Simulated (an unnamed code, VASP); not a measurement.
# HfO2: VASP beside the unnamed code

```
Hf O
1.0
     0.00000    2.52956    2.52956
     2.52956    0.00000    2.52956
     2.52956    2.52956    0.00000
Hf O
1 2
Direct
  0.00000 0.00000 0.00000
  0.25000 0.25000 0.25000
  0.75000 0.75000 0.75000
```

Measurements of this composition are mostly on another form, of space group No. 14.

Alike in both runs: task relaxation of cell and atoms; functional r2SCAN; k mesh 8 × 8 × 8; occupations gaussian, width 0.02 eV; no spin polarisation.

|  | VASP | unnamed code |
| --- | --- | --- |
| version | VASP 6.6.1 | unnamed code |
| potentials or method | VASP PAW PBE potentials, release 64 (Hf_pv, O) | scalar-relativistic, plane waves, PAW |
| plane-wave cutoff (eV) | 600 | 500 |
| valence electrons in the cell | 22 | 38 |

```csv
,VASP,unnamed code,unnamed code less VASP
"gap on the k mesh at the Fermi level, each at its own relaxed structure (eV)",4.36,4.30,-0.061
relaxed volume (Å³/atom),10.62,10.79,+0.170
relaxed cell length with the largest relative difference (Å),3.558,3.577,+0.0188
energy change over the relaxation (meV/atom),-2,0,+2.4
```

The two sets of potentials don't hold the same shells in valence.

Caveats: the PAW data sets were made with another functional, which shifts forces and pressure a little (VASP); spin-orbit coupling is left out, which moves the levels of the heavy elements. A k mesh can miss the band edges. r2SCAN opens gaps a little over a GGA but as a rule still falls short of measured ones.

Cost of the runs:

|  | VASP | unnamed code |
| --- | --- | --- |
| wall time | not given | 10 s |
| run on | 1 core | 1 thread |
| processor | Intel Xeon 6975P-C (Granite Rapids) | Arm Neoverse V2 |
| launch command | `mpirun -np 1 vasp_std > vasp.out` | `dft run input.yaml --threads 1 --pin off --max-ram 2560MiB --backend cpu --events-out ev --progress --plain --runs-dir out` |

Each run was timed once on a host shared with other jobs, which can slow it. The unnamed code's time covers its whole relaxation, of 3 steps. The unnamed code was a development build.
